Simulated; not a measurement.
# An input for SrTiO3

SrTiO3 is taken as a measured crystal structure (space group I4/mcm), 10 atoms in the cell. Source: COD entry 2310687; it may be a high-temperature, high-pressure or metastable form.

Level of theory: DFT, PBE, PAW, plane waves, scalar-relativistic.

```yaml
crystal:
  lattice:
    - [-2.7555, 2.7555, 3.898]
    - [2.7555, -2.7555, 3.898]
    - [2.7555, 2.7555, -3.898]
  atoms:
    - { symbol: Sr, position: [0.75, 0.25, 0.5] }
    - { symbol: Sr, position: [0.25, 0.75, 0.5] }
    - { symbol: O, position: [0.25, 0.25, 0.0] }
    - { symbol: O, position: [0.75, 0.75, 0.0] }
    - { symbol: Ti, position: [0.0, 0.0, 0.0] }
    - { symbol: Ti, position: [0.5, 0.5, 0.0] }
    - { symbol: O, position: [0.7451, 0.2451, 0.9902] }
    - { symbol: O, position: [0.2451, 0.2549, 0.5] }
    - { symbol: O, position: [0.2549, 0.7549, 0.0098] }
    - { symbol: O, position: [0.7549, 0.7451, 0.5] }
hamiltonian:
  xc: pbe
  pseudopotentials: { kind: paw }
basis:
  ecutwfc: "420 ev/atom"
kpoints:
  mp_grid: { grid: [4, 4, 5] }
scf:
  occupations: { method: gaussian, width: 0.02 }
  lower_state_search: "off"
output:
  forces: true
  stress: true
```

Gaps of semilocal functionals run low against measured ones.

Command:
```sh
dft run input.yaml --threads 2 --pin off --max-ram 5120MiB --backend cpu --events-out ev --progress --plain --runs-dir out
```

Machine: 2 threads of Intel(R) Xeon(R) Platinum 8175M CPU @ 2.50GHz (Skylake/Cascade Lake) (shared host).

**Question.** Does the program run this input?

**Answer.** No, it refuses it: YAML parse error: error: line 21 column 12: unknown unit factor `ev/atom` [...]

**Question.** What has to change?

**Answer.** The fault: cutoff in an unknown unit. The cutoff is an energy, such as 420 eV. Without it the same cell converges in 6 iterations, with a gap of 1.90 eV on the k-mesh.
